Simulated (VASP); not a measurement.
Crystal: SiC (Moissanite 3C).

```
Si C
1.0
     0.00000    2.17900    2.17900
     2.17900    0.00000    2.17900
     2.17900    2.17900    0.00000
Si C
1 1
Cartesian
  0.0000 0.0000 0.0000
  3.2685 3.2685 3.2685
```

Base run:

- Program: VASP 6.6.1
- Functional: BLYP
- Potentials or basis: VASP PAW PBE potentials, release 64 (Si, C)
- Cutoff: 520 eV
- k mesh: 10 × 10 × 10
- Occupations: fermi-dirac, width 0.05 eV
- Spin: no spin polarisation

Its results: band gap on the k mesh 1.70 eV, indirect (least direct gap 4.84 eV).

Problem. The run is repeated on the same cell with these changes: functional from BLYP to PW91; further incar settings from ALGO = Normal; EDIFF = 1e-06 to ALGO = Normal; EDIFF = 1e-06; NBANDS = 11. What comes out?

Solution. Band gap on the k mesh 1.39 eV, indirect (least direct gap 4.57 eV).

Not every run made on this cell is shown here.

Wall times with 2 atoms in the input: PW91 band structure, 16 s; BLYP band structure, 20 s. They ran on one MPI rank of Intel Xeon Platinum 8375C (Ice Lake). Launch command: `mpirun -np 1 vasp_std > vasp.out`. Each time covers all that its run computed. The hosts were shared with other jobs.
